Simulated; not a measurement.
**SnP under changes of volume**

One of the cells (21.470 Å³/atom); the others are scaled copies at fixed shape and fractional positions:

```
Sn P
1.0
     0.00000    2.77934    2.77934
     2.77934    0.00000    2.77934
     2.77934    2.77934    0.00000
Sn P
1 1
Direct
  0.50000 0.50000 0.50000
  0.00000 0.00000 0.00000
```

The cell comes from a database or a generator and needn't be the stable form of this composition.

```yaml
Program: an electronic-structure code
Functional: PBE
Potentials_or_basis: built-in PAW
Cutoff: "420 eV (not typed: the program's choice for these potentials)"
k_mesh: 8 × 8 × 8
Occupations: fermi-dirac, width 0.05 eV
Spin: no spin polarisation
```

```tsv
volume (Å³/atom)	energy over the lowest point (meV/atom)	pressure (GPa)
20.181	?	?
20.611	17.56	4.9
21.040	7.11	3.0
21.470	1.48	1.3
21.899	0.00	-0.1
22.328	2.04	-1.4
22.758	7.22	-2.5
```

Q: What does the run at 20.181 Å³/atom give?

A: Energy over the lowest point 33.42 meV/atom; pressure 7.0 GPa.

Worked out: A Birch-Murnaghan fit of order 3 (a polynomial in V^(-2/3)) to the other rows has its minimum at 21.85 Å³/atom with B0 = V·E''(V) = 69 GPa and B' = 6.6. It gives 33.58 meV/atom at 20.181 Å³/atom, against the run's 33.42, and -dE/dV = 7.1 GPa, against 7.0.

Energies are extrapolated to zero smearing.

Cost: 7 timed runs behind this (PBE single point; inputs of 2 atoms) took 0.94 to 2.1 s of wall time each (median 1.6 s), on one thread of Intel Xeon at 2.3 GHz. Launch command: `dft run input.yaml --threads 1 --pin off --max-ram 3584MiB --backend cpu --events-out ev --progress --plain --runs-dir out`. The hosts were shared with other jobs. The program was a development build.
